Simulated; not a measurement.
# MgSi (C2/m): equation of state

Aim: energy against volume of MgSi in PBEsol, for its equilibrium volume and stiffness.

Everything below comes from runs of the program. Logs are shortened: lines on timing, memory, paths and dates and some standing lists are left out, and cuts for length are marked.

**1. The crystal as given**

It takes space group C2/m (No. 12, monoclinic). The conventional cell has a = 10.661 Å, b = 2.966 Å, c = 4.776 Å, α = 90.00°, β = 110.25°, γ = 90.00°. Si (site symmetry m) has 2 Si at 2.58 Å and 5 Mg at 2.82 to 2.92 Å as nearest neighbours. Around Mg (site symmetry m) lie 7 Si at 2.82 to 2.99 Å and 3 Mg at 2.97 to 3.07 Å.

The cell comes from a database or a generator and needn't be the stable form of this composition.

**2. Single point, PBEsol, 16.64 Å³/atom (volume scaled by 0.94)**

input.yaml reads:

```yaml
crystal:
  lattice:
    - [5.2215867735, -1.4525400779, 0.0]
    - [5.2215867735, 1.4525400779, 0.0]
    - [-1.6189668598, 0.0, 4.3891609471]
  atoms:
    - { symbol: Si, position: [0.347517, 0.347517, 0.158369] }
    - { symbol: Si, position: [0.652483, 0.652483, 0.841631] }
    - { symbol: Mg, position: [0.105793, 0.105793, 0.314048] }
    - { symbol: Mg, position: [0.894207, 0.894207, 0.685952] }
hamiltonian:
  xc: pbesol
  pseudopotentials: { kind: paw }
kpoints:
  mp_grid: { grid: [9, 9, 6] }
scf:
  occupations: { method: fermi_dirac, width: 0.05 }
output:
  forces: true
  stress: true
  eigenvalues: true
```

Potentials or basis: built-in PAW.

Command:

```bash
$ dft run input.yaml --threads 2 --pin off --max-ram 5632MiB --backend cpu --events-out ev --progress --plain --runs-dir out
```

Standard output:

```text
Warning: RAYON_NUM_THREADS=2 ignored (pool sized by the plan → 2); use --threads N
Engine: dft, x86_64-unknown-linux-gnu
Pseudopotentials: kind: paw
Pseudopotential: Si, paw, valence charge 4, recommended cutoff 420 eV (normal), Si.paw
Pseudopotential: Mg, paw, valence charge 10, recommended cutoff 420 eV (normal), Mg.paw
Functional definition: PBEsol
  exchange = pbesol_x
  correlation = pbesol_c
Crystal: 4 atoms, lattice volume = 66.580 Å³
Basis set: ecut = 420 eV, 1295 PW (Γ), exchange–correlation on 80×80×64 points (8 copies of the dense FFT grid, shifted against one another)
Bands: 18, of which v1, the nominal top of the filled ones, is band 14 counted from 1 (13 counted from 0)
Symmetry: 4 space group operations
Space group: C2/m (ITA 12), of the structure as read, at distance tolerance 4.1e-5 Å
k-points: 140 of 486
Non-local potential: Si, projectors of the file, l = 0: 2, l = 1: 2, l = 2: 2
Non-local potential: Mg, projectors of the file, l = 0: 3, l = 1: 2, l = 2: 1
PAW form: soft (Blöchl's): semilocal exchange-correlation on the pseudo side does not see the compensation charge
PAW frozen core: Si, regenerated for the run's functional, and the local potential with it (the file was generated under x = pbe(κ = 0.804, μ = 0.2195149727645171), c = pbe(β = 0.06672455060314922))
PAW frozen core: Mg, regenerated for the run's functional, and the local potential with it (the file was generated under x = pbe(κ = 0.804, μ = 0.2195149727645171), c = pbe(β = 0.06672455060314922))
PAW one-centre angular grid: Si, 110 points (default); XC on 64 Gauss nodes
PAW one-centre angular grid: Mg, 110 points (default); XC on 64 Gauss nodes
Initial density: superposition of atomic densities (neutral atoms: chi_scale 0, normalization atom), corrected by the library's trained network
Initial wavefunctions: pseudopotential atomic-orbital guess
Functional: x = pbesol(κ = 0.804, μ = 0.12345679012345678), c = pbesol(β = 0.046)
SCF iter   1: F=—  HF=-5066.955330 eV  |F-HF|=—  |Δ(HF+E_count)|=         —  Δρ=2.69e-3  dr2=5.03e-3  ethr=1.77e-3  ⟨swp⟩=5.6  Hψ=12970  notcnv=0
preconditioner: auto → Kerker (q_TF=auto, 2.362 Å⁻¹)  [metal: Δε(μ)=0.008 eV  Ē_g=7.268 eV  σ=0.050 eV  W_gap=0.04  n_scr=12 (ndim 8)  ℏωp=15.8 eV  f_vac=0.000  D(μ)=1.47/eV (n_scr^D=6)]
SCF iter   2: F=—  HF=-5066.953671 eV  |F-HF|=—  |Δ(HF+E_count)|=   1.66e-3  Δρ=1.59e-3  dr2=2.10e-3  ethr=1.80e-5  ⟨swp⟩=1.1  Hψ=3662  notcnv=0
SCF iter   3: F=—  HF=-5066.953155 eV  |F-HF|=—  |Δ(HF+E_count)|=   5.16e-4  Δρ=2.68e-4  dr2=7.60e-5  ethr=7.51e-6  ⟨swp⟩=2.9  Hψ=4471  notcnv=0
SCF iter   4: F=—  HF=-5066.953095 eV  |F-HF|=—  |Δ(HF+E_count)|=   5.93e-5  Δρ=9.53e-5  dr2=4.31e-6  ethr=2.71e-7  ⟨swp⟩=2.0  Hψ=4423  notcnv=0
SCF iter   5: F=—  HF=-5066.953092 eV  |F-HF|=—  |Δ(HF+E_count)|=   3.00e-6  Δρ=3.57e-5  dr2=6.05e-7  ethr=1.54e-8  ⟨swp⟩=2.0  Hψ=4418  notcnv=0
SCF iter   6: F=-5066.953092 eV  HF=-5066.953092 eV  |F-HF|=5.49e-9  |Δ(HF+E_count)|=   3.30e-7  Δρ=3.91e-6  dr2=1.29e-8  ethr=3.57e-10  ⟨swp⟩=5.6  Hψ=11424  notcnv=0
SCF 1 converged in 6 iterations: F = -5066.953092 eV  dr2 = 1.29e-8
SCF converged after 6 iterations
Free energy (F): -5066.953092 eV
Harris-Foulkes:  -5066.953092 eV  (|F-HF|=5.49e-9)
Internal energy: -5066.941105 eV  (E = F + TS)
E sigma→0 (E₀):  -5066.947099 eV
Entropy (-TS):   -0.011987 eV (-2.997 meV/atom)
Fermi energy:    8.623233 eV
--- Per-component energies (eV) ---
  E_band       = -626.276218
  E_kinetic    = 234.599155
  E_local      = -3255.959923  (includes V_loc(G=0)·N_el)
  E_nonlocal   = 244.259940
  E_hartree    = 1189.378426
  E_xc         = -169.108077
  E_vxc        = -171.113256  (∫ρ·V_xc dr)
  E_paw        = -1559.106364  (= ΣΔE_a)
  E_vpaw       = -56.818304  (= ΣTr[D̂ρ^β])
  E_aug_tail   = 0.000006  (compensation charges beyond the density's cutoff)
  E_ewald      = -1751.185114
  E_core_change = 0.180846  (= ΣΔE_core)
  E_smearing   = -0.011987  (= −TS)
  E_closure    = 0.000000  (closes the sum)
  Σ components = -5066.953092   (vs F -5066.953092, Δ=0.00e0)
--- Forces (eV/Å), atoms counted from 1 ---
  atom   1  Si    -0.02383183     0.00000000    -0.03240109
  atom   2  Si     0.02383183     0.00000000     0.03240109
  atom   3  Mg     0.00849907     0.00000000    -0.01210695
  atom   4  Mg    -0.00849907     0.00000000     0.01210695
  max |Σ_I F_I| component: 5.20e-18 eV/Å
--- Stress (GPa, compression-positive) ---
        0.748321       0.000000      -0.636113
        0.000000       7.073250       0.000000
       -0.636113       0.000000       2.782823
  P = ⅓ Tr σ = 3.5348 GPa (35.348 kbar)
--- Band table (eV; the first three rows and the last of 140) ---
  k-point 0: bands = ["-66.9131", "-66.9107", "-33.8702", "-33.8543", "-33.8482", "-33.8441", "-33.8423", "-33.8422", "-3.1827", "1.9346", "3.3381", "5.2150", "5.6872", "7.8289", "8.2300", "12.5242", "14.7876", "14.8468"]
  k-point 1: bands = ["-66.9129", "-66.9109", "-33.8689", "-33.8552", "-33.8477", "-33.8451", "-33.8429", "-33.8416", "-3.0381", "1.3769", "3.8097", "4.3330", "5.6815", "8.5324", "9.6188", "12.4492", "12.5197", "15.0112"]
  k-point 2: bands = ["-66.9125", "-66.9113", "-33.8655", "-33.8575", "-33.8475", "-33.8468", "-33.8434", "-33.8411", "-2.6751", "0.4847", "3.4903", "4.2761", "5.8938", "9.7201", "10.9611", "12.1740", "12.5149", "15.3582"]
  k-point 139: bands = ["-66.9122", "-66.9107", "-33.8699", "-33.8554", "-33.8484", "-33.8477", "-33.8464", "-33.8431", "-2.1811", "1.1853", "2.0015", "3.2138", "8.7786", "10.2602", "10.7430", "12.8071", "12.8094", "13.1460"]
```

Wall time 3.6 s (2 threads of Intel Xeon Platinum 8375C at 2.90GHz (Ice Lake), shared host); peak memory 0.49 GiB.

Results:

* Free energy: -5066.9531 eV
* Pressure: 3.5 GPa
* Largest force: 0.040 eV/Å
* Band gap on the k mesh: none (metal or under the smearing width)

Caveat: the PAW data sets come from PBE, with cores solved anew for the run's functional, which leaves a small shift of forces and pressure.

**3. Single point, PBEsol, 17.00 Å³/atom (volume scaled by 0.96)**

input.yaml: that of step 2 with these lines changed.

```diff
@@ -2,5 +2,5 @@
   lattice:
-    - [5.2215867735, -1.4525400779, 0.0]
-    - [5.2215867735, 1.4525400779, 0.0]
-    - [-1.6189668598, 0.0, 4.3891609471]
+    - [5.2583597229, -1.4627695704, 0.0]
+    - [5.2583597229, 1.4627695704, 0.0]
+    - [-1.6303684105, 0.0, 4.4200715497]
   atoms:
@@ -21 +21,5 @@
   eigenvalues: true
+  write_density: true
+  write_potential: true
+  elf: true
+  volumetric_format: npy
```

Potentials or basis: built-in PAW.

Command:

```bash
$ dft run input.yaml --threads 2 --pin off --max-ram 5632MiB --backend cpu --events-out ev --progress --plain --runs-dir out
```

Wall time 4.8 s (2 threads of Intel Xeon Platinum 8375C at 2.90GHz (Ice Lake), shared host); peak memory 0.49 GiB.

The run converged. Its results:

| Quantity | Value |
| --- | --- |
| Free energy | -5066.9769 eV |
| Pressure | 1.9 GPa |
| Largest force | 0.090 eV/Å |
| Band gap on the k mesh | none (metal or under the smearing width) |

Caveat: the PAW data sets come from PBE, with cores solved anew for the run's functional, which leaves a small shift of forces and pressure.

**4. Single point, PBEsol, 17.35 Å³/atom (volume scaled by 0.98)**

input.yaml: that of step 3 with these lines changed.

```diff
@@ -2,5 +2,5 @@
   lattice:
-    - [5.2583597229, -1.4627695704, 0.0]
-    - [5.2583597229, 1.4627695704, 0.0]
-    - [-1.6303684105, 0.0, 4.4200715497]
+    - [5.2946254187, -1.4728579552, 0.0]
+    - [5.2946254187, 1.4728579552, 0.0]
+    - [-1.6416126859, 0.0, 4.450555765]
   atoms:
```

Potentials or basis: built-in PAW.

Command:

```bash
$ dft run input.yaml --threads 2 --pin off --max-ram 5632MiB --backend cpu --events-out ev --progress --plain --runs-dir out
```

Standard output:

```text
Warning: RAYON_NUM_THREADS=2 ignored (pool sized by the plan → 2); use --threads N
Engine: dft, x86_64-unknown-linux-gnu
Pseudopotentials: kind: paw
Pseudopotential: Si, paw, valence charge 4, recommended cutoff 420 eV (normal), Si.paw
Pseudopotential: Mg, paw, valence charge 10, recommended cutoff 420 eV (normal), Mg.paw
Functional definition: PBEsol
  exchange = pbesol_x
  correlation = pbesol_c
Crystal: 4 atoms, lattice volume = 69.413 Å³
Basis set: ecut = 420 eV, 1347 PW (Γ), exchange–correlation on 80×80×64 points (8 copies of the dense FFT grid, shifted against one another)
Bands: 18, of which v1, the nominal top of the filled ones, is band 14 counted from 1 (13 counted from 0)
Symmetry: 4 space group operations
Space group: C2/m (ITA 12), of the structure as read, at distance tolerance 4.1e-5 Å
k-points: 140 of 486
Non-local potential: Si, projectors of the file, l = 0: 2, l = 1: 2, l = 2: 2
Non-local potential: Mg, projectors of the file, l = 0: 3, l = 1: 2, l = 2: 1
PAW form: soft (Blöchl's): semilocal exchange-correlation on the pseudo side does not see the compensation charge
PAW frozen core: Si, regenerated for the run's functional, and the local potential with it (the file was generated under x = pbe(κ = 0.804, μ = 0.2195149727645171), c = pbe(β = 0.06672455060314922))
PAW frozen core: Mg, regenerated for the run's functional, and the local potential with it (the file was generated under x = pbe(κ = 0.804, μ = 0.2195149727645171), c = pbe(β = 0.06672455060314922))
PAW one-centre angular grid: Si, 110 points (default); XC on 64 Gauss nodes
PAW one-centre angular grid: Mg, 110 points (default); XC on 64 Gauss nodes
Initial density: superposition of atomic densities (neutral atoms: chi_scale 0, normalization atom), corrected by the library's trained network
Initial wavefunctions: pseudopotential atomic-orbital guess
Functional: x = pbesol(κ = 0.804, μ = 0.12345679012345678), c = pbesol(β = 0.046)
SCF iter   1: F=—  HF=-5066.988923 eV  |F-HF|=—  |Δ(HF+E_count)|=         —  Δρ=2.54e-3  dr2=4.87e-3  ethr=1.77e-3  ⟨swp⟩=5.6  Hψ=13010  notcnv=0
[... 19 lines left out ...]
  E_nonlocal   = 243.984467
  E_hartree    = 1200.926722
  E_xc         = -168.040315
  E_vxc        = -169.710415  (∫ρ·V_xc dr)
  E_paw        = -1559.261609  (= ΣΔE_a)
  E_vpaw       = -57.305764  (= ΣTr[D̂ρ^β])
  E_aug_tail   = 0.000010  (compensation charges beyond the density's cutoff)
  E_ewald      = -1727.027751
  E_core_change = 0.180846  (= ΣΔE_core)
  E_smearing   = -0.012348  (= −TS)
  E_closure    = -0.000000  (closes the sum)
  Σ components = -5066.986790   (vs F -5066.986790, Δ=0.00e0)
--- Forces (eV/Å), atoms counted from 1 ---
  atom   1  Si    -0.09459876     0.00000000    -0.09767501
  atom   2  Si     0.09459876     0.00000000     0.09767501
  atom   3  Mg     0.01918269     0.00000000    -0.00815501
  atom   4  Mg    -0.01918269     0.00000000     0.00815501
  max |Σ_I F_I| component: 1.39e-17 eV/Å
--- Stress (GPa, compression-positive) ---
       -2.018934       0.000000      -0.654449
        0.000000       3.675261       0.000000
       -0.654449       0.000000      -0.498174
  P = ⅓ Tr σ = 0.3861 GPa (3.861 kbar)
--- Band table (eV; the first three rows and the last of 140) ---
  k-point 0: bands = ["-67.4370", "-67.4351", "-34.3920", "-34.3765", "-34.3729", "-34.3684", "-34.3684", "-34.3684", "-3.3692", "1.5512", "3.0427", "4.8810", "5.3335", "7.3851", "7.7539", "11.9019", "14.0859", "14.1544"]
  k-point 1: bands = ["-67.4369", "-67.4352", "-34.3908", "-34.3777", "-34.3722", "-34.3691", "-34.3690", "-34.3678", "-3.2304", "1.0357", "3.4749", "4.0209", "5.3099", "8.0797", "9.1199", "11.8669", "11.8973", "14.3123"]
  k-point 2: bands = ["-67.4365", "-67.4356", "-34.3878", "-34.3803", "-34.3714", "-34.3704", "-34.3694", "-34.3674", "-2.8828", "0.1896", "3.1744", "3.9460", "5.4974", "9.2416", "10.4082", "11.6335", "11.8921", "14.6828"]
  k-point 139: bands = ["-67.4363", "-67.4351", "-34.3915", "-34.3783", "-34.3736", "-34.3729", "-34.3702", "-34.3682", "-2.4116", "0.8687", "1.7167", "2.9175", "8.3144", "9.7795", "10.1913", "12.2094", "12.2513", "12.5598"]
```

rho_z.tsv:

```text
# z_ang	rho[e/angstrom^3]
# format = dft-planar-average/11
# lattice	5.294625419	-1.472857955	0.000000000
# lattice	5.294625419	1.472857955	0.000000000
# lattice	-1.641612686	0.000000000	4.450555765
# sites	4
# site	14	3.419964124	0.000000000	0.704830066
# site	14	5.527674028	0.000000000	3.745725699
# site	12	0.604723433	0.000000000	1.397688137
# site	12	8.342914718	0.000000000	3.052867628
0.000000	2.416537e-1
0.148239	2.380140e-1
0.296479	2.286235e-1
0.444718	2.170797e-1
0.592958	2.078540e-1
0.741197	2.080271e-1
[... 24 lines left out ...]
4.447184	2.286235e-1
4.595424	2.380140e-1
```

It took 4.4 s on 2 threads of Intel Xeon Platinum 8375C at 2.90GHz (Ice Lake), shared host; peak memory 0.5 GiB.

Results:

```
Free energy            : -5066.9868 eV
Pressure               : 0.4 GPa
Largest force          : 0.136 eV/Å
Band gap on the k mesh : none (metal or under the smearing width)
```

Caveat: the PAW data sets come from PBE, with cores solved anew for the run's functional, which leaves a small shift of forces and pressure.

**5. Single point, PBEsol, 17.71 Å³/atom**

input.yaml: that of step 4 with these lines changed.

```diff
@@ -2,5 +2,5 @@
   lattice:
-    - [5.2946254187, -1.4728579552, 0.0]
-    - [5.2946254187, 1.4728579552, 0.0]
-    - [-1.6416126859, 0.0, 4.450555765]
+    - [5.330401, -1.48281, 0.0]
+    - [5.330401, 1.48281, 0.0]
+    - [-1.652705, 0.0, 4.480628]
   atoms:
@@ -21,5 +21 @@
   eigenvalues: true
-  write_density: true
-  write_potential: true
-  elf: true
-  volumetric_format: npy
```

Command:

```bash
$ dft run input.yaml --threads 2 --pin off --max-ram 5632MiB --backend cpu --events-out ev --progress --plain --runs-dir out
```

Run time: 3.9 s. Hardware: 2 threads of Intel Xeon Platinum 8375C at 2.90GHz (Ice Lake), shared host; peak memory 0.49 GiB.

It converged, with:

```yaml
Free_energy: -5066.9842 eV
Pressure: -1.0 GPa
Largest_force: 0.178 eV/Å
Band_gap_on_the_k_mesh: none (metal or under the smearing width)
```

Caveat: the PAW data sets come from PBE, with cores solved anew for the run's functional, which leaves a small shift of forces and pressure.

**6. Single point, PBEsol, 18.06 Å³/atom (volume scaled by 1.02)**

input.yaml: that of step 5 with these lines changed.

```diff
@@ -2,5 +2,5 @@
   lattice:
-    - [5.330401, -1.48281, 0.0]
-    - [5.330401, 1.48281, 0.0]
-    - [-1.652705, 0.0, 4.480628]
+    - [5.3657026977, -1.49263022, 0.0]
+    - [5.3657026977, 1.49263022, 0.0]
+    - [-1.6636503852, 0.0, 4.5103018979]
   atoms:
```

Potentials or basis: built-in PAW.

Command:

```bash
$ dft run input.yaml --threads 2 --pin off --max-ram 5632MiB --backend cpu --events-out ev --progress --plain --runs-dir out
```

Wall time 4.4 s (2 threads of Intel Xeon Platinum 8375C at 2.90GHz (Ice Lake), shared host); peak memory 0.51 GiB.

It converged, with:

- Free energy: -5066.9703 eV
- Pressure: -2.2 GPa
- Largest force: 0.216 eV/Å
- Band gap on the k mesh: none (metal or under the smearing width)

Caveat: the PAW data sets come from PBE, with cores solved anew for the run's functional, which leaves a small shift of forces and pressure.

**7. Single point, PBEsol, 18.42 Å³/atom (volume scaled by 1.04)**

input.yaml: that of step 6 with these lines changed.

```diff
@@ -2,5 +2,5 @@
   lattice:
-    - [5.3657026977, -1.49263022, 0.0]
-    - [5.3657026977, 1.49263022, 0.0]
-    - [-1.6636503852, 0.0, 4.5103018979]
+    - [5.4005458993, -1.5023228956, 0.0]
+    - [5.4005458993, 1.5023228956, 0.0]
+    - [-1.6744536125, 0.0, 4.5395903932]
   atoms:
```

Command:

```bash
$ dft run input.yaml --threads 2 --pin off --max-ram 5632MiB --backend cpu --events-out ev --progress --plain --runs-dir out
```

Run time: 4.3 s. Hardware: 2 threads of Intel Xeon Platinum 8375C at 2.90GHz (Ice Lake), shared host; peak memory 0.5 GiB.

It converged, with:

```yaml
Free_energy: -5066.9462 eV
Pressure: -3.3 GPa
Largest_force: 0.250 eV/Å
Band_gap_on_the_k_mesh: none (metal or under the smearing width)
```

Caveat: the PAW data sets come from PBE, with cores solved anew for the run's functional, which leaves a small shift of forces and pressure.

**8. Single point, PBEsol, 18.77 Å³/atom (volume scaled by 1.06)**

input.yaml: that of step 7 with these lines changed.

```diff
@@ -2,5 +2,5 @@
   lattice:
-    - [5.4005458993, -1.5023228956, 0.0]
-    - [5.4005458993, 1.5023228956, 0.0]
-    - [-1.6744536125, 0.0, 4.5395903932]
+    - [5.4349452083, -1.5118920892, 0.0]
+    - [5.4349452083, 1.5118920892, 0.0]
+    - [-1.6851192097, 0.0, 4.5685057613]
   atoms:
@@ -21 +21,5 @@
   eigenvalues: true
+  write_density: true
+  write_potential: true
+  elf: true
+  volumetric_format: npy
```

Command:

```bash
$ dft run input.yaml --threads 2 --pin off --max-ram 5632MiB --backend cpu --events-out ev --progress --plain --runs-dir out
```

Run time: 5.4 s. Hardware: 2 threads of Intel Xeon Platinum 8375C at 2.90GHz (Ice Lake), shared host; peak memory 0.52 GiB.

It converged, with:

- Free energy: -5066.9130 eV
- Pressure: -4.2 GPa
- Largest force: 0.282 eV/Å
- Band gap on the k mesh: none (metal or under the smearing width)

Caveat: the PAW data sets come from PBE, with cores solved anew for the run's functional, which leaves a small shift of forces and pressure.

**9. Equation of state, PBEsol**

Potentials or basis: built-in PAW.

This step only gathers the single runs of the series.

What came out:

* Equilibrium volume: 17.45 Å³/atom
* Bulk modulus at fixed shape and positions: 68 GPa
* Pressure derivative of the bulk modulus: 4.2

Energy against volume, from the lowest point:
```
volume (Å³/atom)  energy (meV/atom)
          16.645               8.42
          16.999               2.47
          17.353               0.00
          17.707               0.66
          18.062               4.13
          18.416              10.15
          18.770              18.45
```

Caveat: the cell was scaled at fixed shape and fractional positions, which overstates the stiffness of a crystal with free parameters, most of all of layers and chains.
